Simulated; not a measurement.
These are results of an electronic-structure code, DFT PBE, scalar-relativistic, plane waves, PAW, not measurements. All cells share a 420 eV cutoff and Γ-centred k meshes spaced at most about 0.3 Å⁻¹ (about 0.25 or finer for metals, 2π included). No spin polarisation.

All energies are static (0 K, no zero-point motion).

Two forms of Cs2S3 were relaxed alike.

A.

```yaml
crystal:
  lattice:
    - [-4.73398, 4.73398, 4.73398]
    - [4.73398, -4.73398, 4.73398]
    - [4.73398, 4.73398, -4.73398]
  atoms:
    - { symbol: Cs, position: [0.00000, 0.00000, 0.50000] }
    - { symbol: Cs, position: [0.50000, 0.50000, 0.50000] }
    - { symbol: Cs, position: [0.00000, 0.50000, 0.00000] }
    - { symbol: Cs, position: [0.50000, 0.00000, 0.00000] }
    - { symbol: S, position: [0.60809, 0.60809, 0.00000] }
    - { symbol: S, position: [0.60809, 0.00000, 0.60809] }
    - { symbol: S, position: [0.00000, 0.39191, 0.39191] }
    - { symbol: S, position: [0.39191, 0.39191, 0.00000] }
    - { symbol: S, position: [0.00000, 0.60809, 0.60809] }
    - { symbol: S, position: [0.39191, 0.00000, 0.39191] }
```

B.

```yaml
crystal:
  lattice:
    - [3.91600, -5.59925, 0.00000]
    - [3.91600, 5.59925, 0.00000]
    - [0.00000, 0.00000, 8.41014]
  atoms:
    - { symbol: Cs, position: [0.60582, 0.39418, 0.03247] }
    - { symbol: Cs, position: [0.39418, 0.60582, 0.53247] }
    - { symbol: Cs, position: [0.07845, 0.92155, 0.30286] }
    - { symbol: Cs, position: [0.92155, 0.07845, 0.80286] }
    - { symbol: S, position: [0.30096, 0.69904, 0.01125] }
    - { symbol: S, position: [0.69904, 0.30096, 0.51125] }
    - { symbol: S, position: [0.55893, 0.87696, 0.14696] }
    - { symbol: S, position: [0.44107, 0.12304, 0.64696] }
    - { symbol: S, position: [0.12304, 0.44107, 0.14696] }
    - { symbol: S, position: [0.87696, 0.55893, 0.64696] }
```

Question: Which would you expect to be lower, and how large is the difference?

Answer: B is lower, by 151 meV/atom. A has space group Im-3m (No. 229), 42.4 Å³/atom and no gap on its mesh; B has space group Cmc2_1 (No. 36), 36.9 Å³/atom and a gap of 1.37 eV. Counting S atoms around Cs (those within 1.25 times the shortest such distance or 1.15 times the sum of covalent radii; a plus sign parts nearer from farther groups; a slash parts the counts of unlike sites), A has Cs 6 and B has Cs 7/7+1. A holds S–S pairs (shortest 2.05 Å); B holds S–S units of three or more atoms (shortest 2.10 Å). The denser one is the lower, and pressure would at first widen the difference. In A, Cs has 6 S at 3.61 Å; S is surrounded by 1 S at 2.05 Å and 4 Cs at 3.61 Å. In B, Cs on its first site is surrounded by 7 S at 3.42–3.71 Å, 1 Cs at 4.03 Å and 1 S at 4.16 Å; around Cs on its second site lie 7 S at 3.50–3.75 Å and 1 Cs at 4.03 Å; S on a site of symmetry m has 2 S at 2.10 Å and 2 Cs at 3.42–3.50 Å; 1 more site not described. Origin: A, invented; B, reached from a cell as deposited in COD, among other starts.

Kohn–Sham gaps at this level usually fall short of measured ones. A magnetic state wasn't ruled out in cells without spin, among them Im-3m. Cells relaxed within their symmetry can be saddle points.
